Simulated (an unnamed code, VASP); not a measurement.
# One calculation of MnS, two programs

File INCAR:

```
  ALGO = Normal
  EDIFF = 1E-6
  ENCUT = 520
  GGA = PS
  ISIF = 2
  ISMEAR = 0
  LASPH = T
  LCHARG = F
  LREAL = F
  LWAVE = F
  NBANDS = 16
  NELM = 100
  PREC = Accurate
  SIGMA = 0.15
```

Contents of KPOINTS:

```
k-points
0
Gamma
  16 16 16
```

Contents of POSCAR:

```
MnS
1.0
    0.0000000000      2.5711303299      2.5711303299
    2.5711303299      0.0000000000      2.5711303299
    2.5711303299      2.5711303299      0.0000000000
Mn S
1 1
Direct
    0.0000000000      0.0000000000      0.0000000000
    0.7500000000      0.7500000000      0.7500000000
```

Input for the unnamed code:

```yaml
crystal:
  lattice:
    - [0.0, 2.5711303299, 2.5711303299]
    - [2.5711303299, 0.0, 2.5711303299]
    - [2.5711303299, 2.5711303299, 0.0]
  atoms:
    - { symbol: Mn, position: [0.0, 0.0, 0.0] }
    - { symbol: S, position: [0.75, 0.75, 0.75] }
basis:
  ecutwfc: 520.0
kpoints:
  mp_grid: { grid: [16, 16, 16] }
hamiltonian:
  xc: pbesol
scf:
  occupations: { method: gaussian, width: 0.15 }
  lower_state_search: "off"
output:
  forces: true
  stress: true
  eigenvalues: true
```

Alike in both runs: task single point; functional PBEsol; k mesh 16 × 16 × 16; occupations gaussian, width 0.15 eV; no spin polarisation.

```csv
,VASP,unnamed code
version,VASP 6.6.1,unnamed code
potentials or method,"VASP PAW PBE potentials, release 64 (Mn_pv, S)","scalar-relativistic, plane waves, PAW"
plane-wave cutoff (eV),520,520
valence electrons in the cell,19,21
```

VASP gave:

* gap on the k mesh at the Fermi level (eV): none
* pressure (GPa): -15.1

Question: Estimate the unnamed code's values.

Answer: gap on the k mesh at the Fermi level (eV): none; pressure (GPa): -15.4.

A gap of «none» marks a metal or a gap that the smearing closes. With one functional, cell and mesh, what is left measures potentials, basis and numerics. The two sets of potentials don't hold the same shells in valence.

Caveats: so large a pressure means that the cell lies far from this level's equilibrium, or that cutoff or potentials fall short (VASP); the potentials were made for another functional, which shifts forces and pressure (VASP); the run has no spin polarisation; semilocal functionals often make such compounds metallic where correlation or magnetic order opens a gap, which also shifts bond lengths. Spin polarisation is off, so any magnetic state and its effect on volume and gap are missing.

Time and hardware:

|  | unnamed code | VASP |
| --- | --- | --- |
| wall time | 4.5 s | not given |
| run on | 2 threads | 1 core |
| processor | Arm Neoverse V1 | AMD EPYC 7R43 (Zen 3) |
| launch command | `dft run input.yaml --threads 2 --pin off --max-ram 4096MiB --backend cpu --events-out ev --progress --plain --runs-dir out` | `mpirun -np 1 vasp_std > vasp.out` |

Each time is that of a single run on a host shared with other jobs, which can slow it. A time includes anything else that the run computed. The unnamed code was a development build.
